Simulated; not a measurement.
# Co2Ge: band structure with PBEsol

Co2Ge:

```
Ge Co
1.0
     4.00528    0.00000    0.00000
    -2.00264    3.46867    0.00000
     0.00000    0.00000    5.01505
Ge Co
2 4
Direct
  0.66667 0.33333 0.75000
  0.33333 0.66667 0.25000
  0.33333 0.66667 0.75000
  0.00000 0.00000 0.00000
  0.00000 0.00000 0.50000
  0.66667 0.33333 0.25000
```

The cell is a database's computed one.

| Item | Value |
| --- | --- |
| Program | unnamed code |
| Task | band structure |
| Functional | PBEsol |
| Potentials or basis | all-electron LAPW, scalar-relativistic |
| Cutoff | 338 eV (chosen from the basis error) |
| Basis error allowed | 0.002 eV/atom |
| k mesh | 8 × 8 × 6 |
| Occupations | fermi-dirac, width 0.05 eV |
| Spin | collinear spin, ferromagnetic start |
| Starting moments | [0.0, 0.0, 2.0, 2.0, 2.0, 2.0] μB |

```yaml
Pressure: -9.4 GPa
Band_gap_along_the_path: none (metal or under the smearing width)
Net_moment: 0.00 μB per cell
Absolute_moment: 0.00 μB per cell
```

Stress tensor (GPa, compression positive):
```
-9.69  0.00  0.00
 0.00 -9.69  0.00
 0.00  0.00 -8.96
```

Levels at the corners of the path, in eV from the Fermi level:
Spin up:
```tsv
point	band 54	band 55	band 56	band 57	band 58	band 59
Γ	-0.17	0.29	0.29	0.97	2.76	3.43
M	-0.46	-0.44	-0.30	-0.14	0.22	0.33
K	-0.62	-0.62	-0.33	-0.33	0.30	1.33
Γ	-0.17	0.29	0.29	0.97	2.76	3.43
A	-0.28	-0.28	-0.28	2.06	2.06	4.01
L	-0.70	-0.35	-0.35	0.01	0.01	1.75
H	-0.47	-0.27	-0.27	-0.25	-0.25	0.67
A	-0.28	-0.28	-0.28	2.06	2.06	4.01
```
Spin down:
```tsv
point	band 54	band 55	band 56	band 57	band 58	band 59
Γ	-0.17	0.29	0.29	0.97	2.76	3.43
M	-0.46	-0.44	-0.30	-0.14	0.22	0.33
K	-0.62	-0.62	-0.33	-0.33	0.30	1.33
Γ	-0.17	0.29	0.29	0.97	2.76	3.43
A	-0.28	-0.28	-0.28	2.06	2.06	4.01
L	-0.70	-0.35	-0.35	0.01	0.01	1.75
H	-0.47	-0.27	-0.27	-0.25	-0.25	0.67
A	-0.28	-0.28	-0.28	2.06	2.06	4.01
```

Wall time 3.7 min on 4 threads of Intel(R) Xeon(R) Processor @ 2.50GHz (Skylake/Cascade Lake) (shared host), peak memory 1.2 GiB.

Caveat: the starting moments collapsed, and a magnetic state may lie lower; the starting moments weren't kept.
